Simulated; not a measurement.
## Fixed-spin-moment curve of YNi$_{5}$

YNi$_{5}$ is taken as an experimental structure (space group P6/mmm), 6 atoms in the cell. Source: COD entry 1537724; it may be a high-temperature, high-pressure or metastable form.

```xyz
6
Lattice="4.8670 0.0000 0.0000 -2.4335 4.2149 0.0000 0.0000 0.0000 3.9730" Properties=species:S:1:pos:R:3 pbc="T T T"
Ni    0.0000    2.8100    0.0000
Ni    2.4335    1.4050    0.0000
Ni    2.4335    0.0000    1.9865
Ni    1.2168    2.1075    1.9865
Ni   -1.2168    2.1075    1.9865
Y     0.0000    0.0000    0.0000
```

Numbers behind element symbols give the atom's place in this list.

Computed with a development build ahead of 0.2.0, DFT, PBE, PAW, plane waves, scalar-relativistic.

* Plane-wave cutoff: 420 eV
* k-point mesh: 6×6×6 (Γ-centred)
* Occupations: Fermi–Dirac smearing, 0.1 eV

Moments by site are taken inside atomic spheres; the rest lies between them.

A small moment in a metal is sensitive to the mesh and the smearing.

For a metal this mesh leaves errors of several meV/atom.

The total moment of the cell is held fixed (separate Fermi levels for the two spins), shared at the start among the Ni atoms with one sign; no search for lower states follows. Energies are free energies per cell above the lowest run, the runs with a free moment included. A row is the solution that its start led to, not a proven minimum at that M. The run at M = 0 starts without moments and gives the spin-unpolarised solution; a state with cancelling moments wasn't tried, and may lie lower. The program warns that the SCF threshold is loose for stress, so pressures can be off by 0.1 GPa or more.

The run at M = 3.00 μB took 13 s on 2 threads of Arm Neoverse V2, with other jobs on the host, peak memory 0.52 GiB.

| fixed M (μB/cell) | F − F(lowest) (meV/cell) | moments of Ni1 Ni2 Ni3 Ni4 Ni5 (μB) | pressure (GPa) |
| --- | --- | --- | --- |
| 0.00 | 3 | 0.00 0.00 0.00 0.00 0.00 | 0.6 |
| 0.75 | 1 | 0.14 0.14 0.19 0.19 0.19 | 0.7 |
| 1.50 | 5 | 0.28 0.28 0.37 0.37 0.37 | 0.9 |
| 2.25 | 58 | 0.41 0.41 0.53 0.53 0.53 | 1.4 |
| 3.00 | 215 | 0.54 0.54 0.66 0.66 0.66 | 2.2 |
| 3.75 | 494 | 0.66 0.66 0.77 0.77 0.77 | 3.1 |
| 4.50 | 902 | 0.77 0.77 0.88 0.88 0.88 | 4.4 |
| 5.25 | 1404 | 0.88 0.88 0.99 0.99 0.99 | 5.9 |
| 6.00 | 1978 | 0.98 0.98 1.09 1.09 1.09 | 7.3 |

The lowest fixed-moment run is the one at M = 0.75 μB (1 meV). With the constraint released: “parallel moments scaled by 0.1, free total moment [Ni1 0.20, Ni2 0.20, Ni3 0.20, Ni4 0.20, Ni5 0.20 μB]” ends at 1.04 μB, 0 meV; “parallel moments, free total moment [Ni1 2.00, Ni2 2.00, Ni3 2.00, Ni4 2.00, Ni5 2.00 μB]” ends at 1.04 μB, 0 meV. No free run was started from opposed moments.
